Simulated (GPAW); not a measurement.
Crystal: TaTi.

```xyz
2
Lattice="1.6329 -2.2975 0.0000 1.6329 2.2975 0.0000 0.0000 0.0000 4.6841" Properties=species:S:1:pos:R:3 pbc="T T T"
Ta    0.0000    0.0000    0.0000
Ti    1.6329    0.0000    2.3421
```

The cell comes from a database or a generator and needn't be the stable form of this composition.

| Quantity | Value |
| --- | --- |
| Program | GPAW 26.7.0 |
| Task | relaxation of cell and atoms |
| Functional | PBEsol |
| Potentials or basis | PAW data sets generated in the run's folder for this functional |
| Cutoff | 600 eV |
| Basis | pw |
| k mesh | 7 × 7 × 4 |
| Occupations | fermi-dirac, width 0.05 eV |
| Spin | no spin polarisation |

At the start: pressure -4.1 GPa; volume 17.57 Å³/atom.

Where does the relaxation end?

Over 18 steps the energy falls by 11.8 meV/atom and the volume is 17.03 Å³/atom (-3.1 %); space group Cmmm (No. 65, to 0.05 Å).

The path:
| step | energy change (eV) | largest force (eV/Å) | pressure (GPa) | volume (Å³) |
| --- | --- | --- | --- | --- |
| 1 | 0.0000 | 0.0000 | -4.11 | 35.15 |
| 2 | -0.0067 | 0.0000 | -2.68 | 34.81 |
| 3 | -0.0112 | 0.0000 | 0.28 | 34.15 |
| 4 | -0.0115 | 0.0000 | 0.32 | 34.14 |
| 5 | -0.0162 | 0.0000 | 0.04 | 34.16 |
| 6 | -0.0184 | 0.0000 | -0.01 | 34.10 |
| 7 | -0.0192 | 0.0000 | -0.03 | 34.15 |
| 8 | -0.0207 | 0.0000 | -0.02 | 34.13 |
| 9 | -0.0215 | 0.0000 | 0.00 | 34.12 |
| 10 | -0.0214 | 0.0000 | -0.01 | 34.12 |
| 11 | -0.0212 | 0.0000 | -0.01 | 34.12 |
| 12 | -0.0210 | 0.0000 | -0.03 | 34.12 |
| 13 | 0.0036 | 0.0000 | 0.91 | 34.02 |
| 14 | -0.0215 | 0.0000 | -0.11 | 34.12 |
| 15 | -0.0220 | 0.0000 | -0.10 | 34.11 |
| 16 | -0.0228 | 0.0000 | 0.06 | 34.06 |
| 17 | -0.0233 | 0.0000 | 0.00 | 34.07 |
| 18 | -0.0236 | 0.0000 | 0.01 | 34.07 |

Final structure:
```
Ta Ti
1.0
     1.65755   -2.30798    0.00000
     1.65755    2.30798    0.00000
     0.00000    0.00000    4.45271
Ta Ti
1 1
Direct
  0.00000 0.00000 0.00000
  0.50000 0.50000 0.50000
```

Caveat: the real-space grid changes only in steps as the cell moves.

The PBEsol cell relaxation behind this (2 atoms in its input) took 3.1 min of wall time on one thread of AMD EPYC 9R45 (Zen 5). The host was shared, so the time is rough.
